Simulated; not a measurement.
Wanted: the native input for a run.

```yaml
Task: relaxation of cell and atoms
Functional: PBE
Dispersion: D4
Potentials_or_basis: built-in PAW
Cutoff: "420 eV (not typed: the program's choice for these potentials)"
k_mesh: 8 × 8 × 8
Occupations: fermi-dirac, width 0.05 eV
Spin: no spin polarisation
```

YSb:

```
Sb Y
1.0
     0.00000    3.09500    3.09500
     3.09500    0.00000    3.09500
     3.09500    3.09500    0.00000
Sb Y
1 1
Direct
  0.00000 0.00000 0.00000
  0.50000 0.50000 0.50000
```

These files were run (other wordings do the same):

input.yaml

```yaml
crystal:
  lattice:
    - [0.0, 3.095, 3.095]
    - [3.095, 0.0, 3.095]
    - [3.095, 3.095, 0.0]
  atoms:
    - { symbol: Sb, position: [0.0, 0.0, 0.0] }
    - { symbol: "Y", position: [0.5, 0.5, 0.5] }
hamiltonian:
  xc: pbe
  pseudopotentials: { kind: paw }
  dispersion: d4
kpoints:
  mp_grid: { grid: [8, 8, 8] }
scf:
  occupations: { method: fermi_dirac, width: 0.05 }
output:
  forces: true
  stress: true
  eigenvalues: true
relax:
  f_tol: 0.01
  max_steps: 40
  cell: { stress_tol: 0.05 }
```

Potentials or basis: built-in PAW.

The run is started by

```sh
$ dft run input.yaml --threads 2 --pin off --max-ram 5632MiB --backend cpu --events-out ev --progress --plain --runs-dir out
```

It gave:

```yaml
Relaxed_volume: 28.86 Å³/atom
Relaxed_cell: a = 4.338 Å, b = 4.338 Å, c = 4.338 Å, α = 60.00°, β = 60.00°, γ = 60.00°
Space_group_after_relaxing_to_0.05_Å: Fm-3m (No. 225)
Energy_gained_by_relaxing: 4.2 meV/atom
Ionic_steps: 5
Pressure_after_relaxing: 0.0 GPa
Band_gap_on_the_k_mesh: none (metal or under the smearing width)
```

Caveat: the plane-wave basis is chosen anew once the cell has moved, so the energies of steps on either side of that aren't comparable; pairwise dispersion overbinds metals, which lowers pressure and volume.

Run time: 5.3 s on 2 threads of Arm Neoverse V1, with other jobs on the host, peak memory 0.35 GiB.
